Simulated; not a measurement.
Here is a calculation.

input.yaml

```yaml
crystal:
  lattice:
    - [0.0, 2.3025742669, 2.3025742669]
    - [2.3025742669, 0.0, 2.3025742669]
    - [2.3025742669, 2.3025742669, 0.0]
  atoms:
    - { symbol: Mg, position: [0.0, 0.0, 0.0] }
kpoints:
  mp_grid: { grid: [10, 10, 10] }
  band_path:
    path:
      - [0.0, 0.0, 0.0]
      - [0.5, 0.0, 0.5]
      - [0.5, 0.25, 0.75]
      - [0.375, 0.375, 0.75]
      - [0.0, 0.0, 0.0]
      - [0.5, 0.5, 0.5]
      - [0.625, 0.25, 0.625]
      - [0.5, 0.25, 0.75]
    npoints: 12
scf:
  occupations: { method: tetrahedron }
hamiltonian:
  xc: r2scan
  dispersion: d4
  pseudopotentials: { kind: all_electron, lapw: { basis_error: 0.0005 } }
output:
  forces: true
  stress: true
  eigenvalues: true
basis:
  ecutwfc: 260
```

Potentials or basis: all-electron LAPW, scalar-relativistic.

Run with:

```console
$ dft run input.yaml --threads 1 --pin off --max-ram 2560MiB --backend cpu --events-out ev --progress --plain --runs-dir out
```

(1) Estimate the pressure.

(2) Estimate the band gap along the path.

## Answers

(1) -3.0 GPa.

(2) none (metal or under the smearing width).

Caveat: pairwise dispersion overbinds metals, which lowers pressure and volume; with tetrahedron occupations forces and stress needn't match the slope of the energy.

A run of the r2SCAN+D4 band structure behind this took 8.2 s of wall time on one thread of AMD EPYC 7R43 (Zen 3), with a peak memory of 0.34 GiB. The host was shared, and the program was a development build.
